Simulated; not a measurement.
# Ta (Im-3m): a series of runs

One crystal, Ta, is run at these levels: PBE, RPBE+D3(BJ), revPBE+D4; tasks: single point, relaxation of cell and atoms.

All numbers are computed with an electronic-structure code; they aren't measurements. Logs are shortened: lines on timing, memory, paths and dates and some standing lists are left out, and cuts for length are marked.

## 1. The structure

It takes space group Im-3m (No. 229, cubic). The conventional cell has a = 3.303 Å, b = 3.303 Å, c = 3.303 Å, α = 90.00°, β = 90.00°, γ = 90.00°. Ta (site symmetry m-3m) has 8 Ta at 2.86 Å as nearest neighbours.

## 2. Single point, PBE

input.yaml

```yaml
crystal:
  lattice:
    - [-1.65128, 1.65128, 1.65128]
    - [1.65128, -1.65128, 1.65128]
    - [1.65128, 1.65128, -1.65128]
  atoms:
    - { symbol: Ta, position: [0.0, 0.0, 0.0] }
kpoints:
  mp_grid: { grid: [11, 11, 11] }
scf:
  occupations: { method: gaussian, width: 0.02 }
hamiltonian:
  xc: pbe
  pseudopotentials: { kind: all_electron, lapw: { basis_error: 0.001 } }
output:
  forces: true
  stress: true
  eigenvalues: true
```

Potentials or basis: all-electron LAPW, scalar-relativistic.

On the command line:

```
dft run input.yaml --threads 1 --pin off --max-ram 3072MiB --backend cpu --events-out ev --progress --plain --runs-dir out
```

Output:

```text
Warning: RAYON_NUM_THREADS=1 ignored (pool sized by the plan → 1); use --threads N
LAPW: plane waves up to 8.288 Å⁻¹, error target 1.0e-3 eV per atom; small_component_spin mean_spin; Ta in spheres of 1.430 Å, 37 of its electrons in bands, Dirac shells [] (how accurate: hamiltonian.pseudopotentials.lapw.basis_error, Limitations)
Engine: dft, aarch64-unknown-linux-gnu
Pseudopotentials: kind: all_electron
Pseudopotential: Ta, LAPW, valence charge 37, lapw/all_electron/scalar/gaussian/Ta, Koelling and Harmon's equation, gaussian nucleus
Functional definition: PBE
  parameter kappa = 0.804
  parameter beta = 0.06672455060314922
  exchange = pbe_x(kappa = kappa, mu = beta*pi^2/3)
  correlation = pbe_c(beta = beta)
Crystal: 1 atoms, lattice volume = 18.010 Å³
Basis set: ecut = 261.74233129280054 eV, 177 PW (Γ), exchange–correlation at level 2
Bands: 23, of which v1, the nominal top of the filled ones, is band 19 counted from 1 (18 counted from 0)
Symmetry: 48 space group operations
Space group: Im-3m (ITA 229), of the structure as read, at distance tolerance 2.6e-5 Å
k-points: 56 of 1331
Non-local potential: Ta, projectors of the file, none
Initial density: superposition of atomic densities (chi_scale 0.1, normalization cell)
Initial wavefunctions: plane waves of lowest kinetic energy (no species holds an atomic orbital)
Functional: x = pbe(κ = 0.804, μ = 0.2195149727645171), c = pbe(β = 0.06672455060314922)
iter 1 solved again at ethr=2.10e-4 eV; its pass at ethr=1.00e-1 eV (dr2=7.79e-2 eV) is discarded
SCF iter   1: F=—  HF=-424569.243441 eV  |F-HF|=—  |Δ(HF+E_count)|=         —  Δρ=2.57e-2  dr2=7.83e-2  ethr=2.10e-4  ⟨swp⟩=3.0  Hψ=8166  notcnv=0
preconditioner: auto → none  [insulator: Δε(μ)=0.042 eV  Ē_g=24.528 eV  σ=0.020 eV  W_gap=0.71  n_scr=12 (ndim 8)  ℏωp=43.7 eV  f_vac=0.000  D(μ)=1.74/eV (n_scr^D=18)  ε∞_Penn≈4.2]
iter 2 solved again at ethr=1.67e-5 eV; its pass at ethr=2.10e-4 eV (dr2=6.16e-3 eV) is discarded
SCF iter   2: F=—  HF=-424569.121741 eV  |F-HF|=—  |Δ(HF+E_count)|=   1.22e-1  Δρ=7.93e-3  dr2=6.17e-3  ethr=1.67e-5  ⟨swp⟩=2.0  Hψ=6648  notcnv=0
SCF iter   3: F=—  HF=-424569.110619 eV  |F-HF|=—  |Δ(HF+E_count)|=   1.11e-2  Δρ=4.14e-3  dr2=1.67e-3  ethr=1.67e-5  ⟨swp⟩=2.0  Hψ=3774  notcnv=0
SCF iter   4: F=—  HF=-424569.108194 eV  |F-HF|=—  |Δ(HF+E_count)|=         —  Δρ=1.23e-3  dr2=1.23e-4  ethr=4.50e-6  ⟨swp⟩=2.0  Hψ=3775  notcnv=0
the basis was enlarged: its passes take 457.0 KiB over the memory plan, 1 of 1 planned eigensolver slots
SCF iter   5: F=—  HF=-424569.108306 eV  |F-HF|=—  |Δ(HF+E_count)|=   1.12e-4  Δρ=7.16e-5  dr2=6.44e-7  ethr=3.34e-7  ⟨swp⟩=2.0  Hψ=3773  notcnv=0
SCF iter   6: F=-424569.108305 eV  HF=-424569.108305 eV  |F-HF|=2.17e-8  |Δ(HF+E_count)|=   5.72e-7  Δρ=1.12e-5  dr2=9.68e-9  ethr=1.74e-9  ⟨swp⟩=2.2  Hψ=3782  notcnv=0
SCF 1 converged in 6 iterations: F = -424569.108305 eV  dr2 = 9.68e-9
SCF converged after 6 iterations
Free energy (F): -424569.108305 eV
Harris-Foulkes:  -424569.108305 eV  (|F-HF|=2.17e-8)
Internal energy: -424569.108232 eV  (E = F + TS)
E sigma→0 (E₀):  -424569.108269 eV
Entropy (-TS):   -0.000073 eV (-0.073 meV/atom)
Fermi energy:    24.767783 eV
--- Per-component energies (eV) ---
  E_band       = -1850.617584
  E_kinetic    = 473935.477191
  E_xc         = -8623.685458
  E_electrostatic = -889880.899966  (all electrons and nuclei)
  E_smearing   = -0.000073  (= −TS)
  E_closure    = 0.000000  (closes the sum)
  E_atoms      = -424559.369556  (free atoms, spherical and without spin; not in F)
  Σ components = -424569.108305   (vs F -424569.108305, Δ=0.00e0)
  Basis errors (estimates in eV, not in F): energy 2.6e-4 per atom: plane waves 2.2e-4 (1.1e-4 summed), levels above the bands 0.0e0, relativity 6.8e-8, radial functions 3.8e-5, core shells 1.3e-6; eigenvalues (radial functions only) 2.0e-6; not estimated: angular momenta, meshes, grids; target (lapw.basis_error) 1.0e-3; muffin-tin radii Ta 1.430 Å
--- Forces (eV/Å), atoms counted from 1 ---
  atom   1  Ta    -0.00000000     0.00000000    -0.00000000
  max |Σ_I F_I| component: 4.52e-32 eV/Å
--- Stress (GPa, compression-positive) ---
        2.064448       0.000000       0.000000
        0.000000       2.064448      -0.000000
        0.000000      -0.000000       2.064448
  P = ⅓ Tr σ = 2.0644 GPa (20.644 kbar)
--- Band table (eV; the first three rows and the last of 56) ---
  k-point 0: bands = ["-191.1407", "-191.1407", "-191.1228", "-191.1228", "-191.1228", "-42.2767", "-8.2231", "-8.2231", "-8.2231", "5.9564", "5.9564", "5.9564", "6.0081", "6.0081", "6.0081", "6.0596", "16.9059", "25.5432", "25.5432", "25.5432", "28.8160", "28.8160", "39.4013"]
  k-point 1: bands = ["-191.1407", "-191.1407", "-191.1228", "-191.1228", "-191.1228", "-42.2676", "-8.3241", "-8.2543", "-8.2237", "5.9580", "5.9599", "5.9603", "6.0046", "6.0069", "6.0070", "6.0548", "17.2701", "25.3096", "25.4635", "25.9046", "28.4674", "28.8187", "39.7167"]
  k-point 2: bands = ["-191.1407", "-191.1407", "-191.1228", "-191.1228", "-191.1228", "-42.2430", "-8.5879", "-8.3371", "-8.2252", "5.9616", "5.9694", "5.9706", "5.9958", "6.0019", "6.0049", "6.0440", "18.2566", "24.7440", "25.0852", "26.9574", "28.1165", "28.8745", "40.1619"]
  k-point 55: bands = ["-191.1407", "-191.1407", "-191.1228", "-191.1228", "-191.1228", "-42.0781", "-9.0454", "-9.0276", "-9.0276", "5.9506", "5.9730", "5.9745", "5.9745", "6.0238", "6.0246", "6.0246", "21.1041", "21.1461", "30.6329", "30.6329", "31.4547", "32.8119", "34.6277"]
```

Run time: 6.6 s. Hardware: 1 thread of Arm Neoverse V1, shared host; peak memory 0.26 GiB.

What came out:

| Quantity | Value |
| --- | --- |
| Free energy | -424569.1083 eV |
| Pressure | 2.1 GPa |
| Band gap on the k mesh | none (metal or under the smearing width) |

The run has no spin-orbit coupling, so splittings on Ta are missing.

## 3. Relaxation of cell and atoms, RPBE+D3(BJ)

Changes to input.yaml since step 2:

```diff
@@ -10,5 +10,6 @@
 scf:
-  occupations: { method: gaussian, width: 0.02 }
+  occupations: { method: fermi_dirac, width: 0.05 }
 hamiltonian:
-  xc: pbe
+  xc: rpbe
+  dispersion: d3bj
   pseudopotentials: { kind: all_electron, lapw: { basis_error: 0.001 } }
@@ -17,2 +18,5 @@
   stress: true
-  eigenvalues: true
+relax:
+  f_tol: 0.005
+  max_steps: 60
+  cell: {}
```

Potentials or basis: all-electron LAPW, scalar-relativistic.

On the command line:

```
dft run input.yaml --threads 1 --pin off --max-ram 3072MiB --backend cpu --events-out ev --progress --plain --runs-dir out
```

Run time: 32 s. Hardware: 1 thread of Arm Neoverse V1, shared host; peak memory 0.29 GiB.

It converged, with:

- Free energy: -424586.8831 eV
- Relaxed volume: 15.12 Å³/atom
- Relaxed cell: a = 2.698 Å, b = 2.698 Å, c = 2.698 Å, α = 109.47°, β = 109.47°, γ = 109.47°
- Space group after relaxing (to 0.05 Å): Im-3m (No. 229)
- Energy gained by relaxing: 396.2 meV/atom
- Ionic steps: 6
- Pressure after relaxing: 0.0 GPa

The path:
```
step  energy change (eV)  largest force (eV/Å)  volume (Å³)
   1              0.0000                0.0000        18.01
   2             -0.3875                0.0000        15.50
   3             -0.3957                0.0000        15.02
   4             -0.3962                0.0000        15.12
   5             -0.3962                0.0000        15.12
   6             -0.3962                0.0000        15.12
```

Final structure:
```
Ta
1.0
    -1.55770    1.55770    1.55770
     1.55770   -1.55770    1.55770
     1.55770    1.55770   -1.55770
Ta
1
Direct
  0.00000 0.00000 0.00000
```

Caveat: the volume moved by over 15 %; the volume moved by -16 % from the deposited cell, more than functionals usually miss. Spin-orbit coupling is left out, which matters for the levels of Ta.

## 4. Relaxation of cell and atoms, revPBE+D4

Changes to input.yaml since step 3:

```diff
@@ -12,4 +12,4 @@
 hamiltonian:
-  xc: rpbe
-  dispersion: d3bj
+  xc: revpbe
+  dispersion: d4
   pseudopotentials: { kind: all_electron, lapw: { basis_error: 0.001 } }
@@ -19,3 +19,3 @@
 relax:
-  f_tol: 0.005
+  f_tol: 0.01
   max_steps: 60
```

On the command line:

```
dft run input.yaml --threads 1 --pin off --max-ram 3072MiB --backend cpu --events-out ev --progress --plain --runs-dir out
```

Run time: 23 s. Hardware: 1 thread of Arm Neoverse V1, shared host; peak memory 0.29 GiB.

Results (log left out):

```yaml
Free_energy: -424578.4702 eV
Relaxed_volume: 18.13 Å³/atom
Relaxed_cell: a = 2.866 Å, b = 2.866 Å, c = 2.866 Å, α = 109.47°, β = 109.47°, γ = 109.47°
Space_group_after_relaxing_to_0.05_Å: Im-3m (No. 229)
Energy_gained_by_relaxing: 0.4 meV/atom
Ionic_steps: 3
Pressure_after_relaxing: 0.0 GPa
```

The path:
```tsv
step	energy change (eV)	largest force (eV/Å)	volume (Å³)
1	0.0000	0.0000	18.01
2	-0.0004	0.0000	18.13
3	-0.0004	0.0000	18.13
```

Final structure:
```
Ta
1.0
    -1.65490    1.65490    1.65490
     1.65490   -1.65490    1.65490
     1.65490    1.65490   -1.65490
Ta
1
Cartesian
  0.0000 0.0000 0.0000
```

The run has no spin-orbit coupling, so splittings on Ta are missing. Zero-point motion and thermal expansion aren't in these numbers.

## 5. Overview

| task | level | cell | cutoff (eV) | smearing | pressure (GPa) | relaxed volume (Å³/atom) |
| --- | --- | --- | --- | --- | --- | --- |
| single point | PBE | as given | 262 | gaussian 0.02 eV | 2.1 | - |
| relaxation of cell and atoms | RPBE+D3(BJ) | relaxed | - | fermi-dirac 0.05 eV | 0.0 | 15.12 |
| relaxation of cell and atoms | revPBE+D4 | relaxed | - | fermi-dirac 0.05 eV | 0.0 | 18.13 |

Alike in all rows: potentials or basis all-electron LAPW, scalar-relativistic; no spin polarisation; k mesh 11 × 11 × 11; basis error allowed 0.001 eV/atom.

Caveats: the volume moved by over 15 % (some runs); the volume moved by -16 % from the deposited cell, more than functionals usually miss (some runs).

Compare energies only between runs with the same functional and basis.
